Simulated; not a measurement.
**Several inputs for LiH₂N**

Cell: a structure deposited in the COD, ions relaxed with PBE at fixed cell.

```cif
data_LiH2N
_symmetry_space_group_name_H-M 'I-4'
_symmetry_Int_Tables_number 82
_cell_length_a 5.0431
_cell_length_b 5.0431
_cell_length_c 10.2262
_cell_angle_alpha 90.000
_cell_angle_beta 90.000
_cell_angle_gamma 90.000
loop_
_atom_site_label
_atom_site_type_symbol
_atom_site_symmetry_multiplicity
_atom_site_Wyckoff_symbol
_atom_site_fract_x
_atom_site_fract_y
_atom_site_fract_z
Li1 Li 4 f 0.0000 0.5000 0.9945
Li3 Li 2 a 0.0000 0.0000 0.0000
Li4 Li 2 d 0.5000 0.0000 0.2500
H5 H 8 g 0.0907 0.1605 0.3763
H9 H 8 g 0.2707 0.3797 0.3061
N N 8 g 0.2716 0.2523 0.3846
```

One atom of each set is listed; the run and its k-mesh use a cell of 16 atoms with edges of 6.23, 6.23, 6.23 Å.

Reference run. Level of theory: DFT, PBE, plane waves and PAW, scalar-relativistic, 420 eV cutoff, Γ-centred 8×8×8 k-points, Fermi–Dirac smearing 0.02 eV.

It gives V_zz (10²¹ V/m²) N -6.98 (η 0.86), H5 3.71 (η 0.10), Li3 0.16 (η 0.00), among others. Each of these runs changes the input as listed (caps on SCF iterations aside):

A. scf.occupations: {method: fermi_dirac, width: 0.02} → {method: fixed}
B. kpoints.mp_grid.grid: [8, 8, 8] → [3, 3, 3]; hamiltonian.xc: pbe → pbesol; crystal.symmetry: not typed → {detect: false}

Question: How does each run end, and how far do the gradients move?

Answer: 

```
run    N V_zz (η)  H5 V_zz (η)  Li3 V_zz (η)  largest change of a gradient tensor, all atoms                                                              note
  A  -6.98 (0.86)  3.71 (0.10)   0.16 (0.00)                                            0.00                                                         converged
  B  -6.64 (0.87)  3.75 (0.09)   0.16 (0.00)                                            0.34  converged; another functional; mesh coarser than the reference's
```

Run B moves them most, on N (V_zz from -6.98 to -6.64). Run A holds fixed occupations, which suit only a cell with a gap, which doesn't reach the result here.

Run B changes kpoints.mp_grid.grid, hamiltonian.xc together, so the table can't tell their shares apart.

On the reference run: With these PAW files V_zz is typically within 2 to 3 % of all-electron values, but misses above 10 % occur on Li. The entry's hydrogen positions were far off; the other atoms hardly move on relaxation.

Timing: 3 timed runs behind this (inputs of 16 atoms) took 19 s to 4.9 min of wall time each, on one thread of Arm Neoverse N1. Launch command: `dft run input.yaml --threads 1 --pin off --max-ram 2560MiB --backend cpu --events-out ev --progress --plain --runs-dir out`. The hosts were shared with other jobs. The program was a development build.
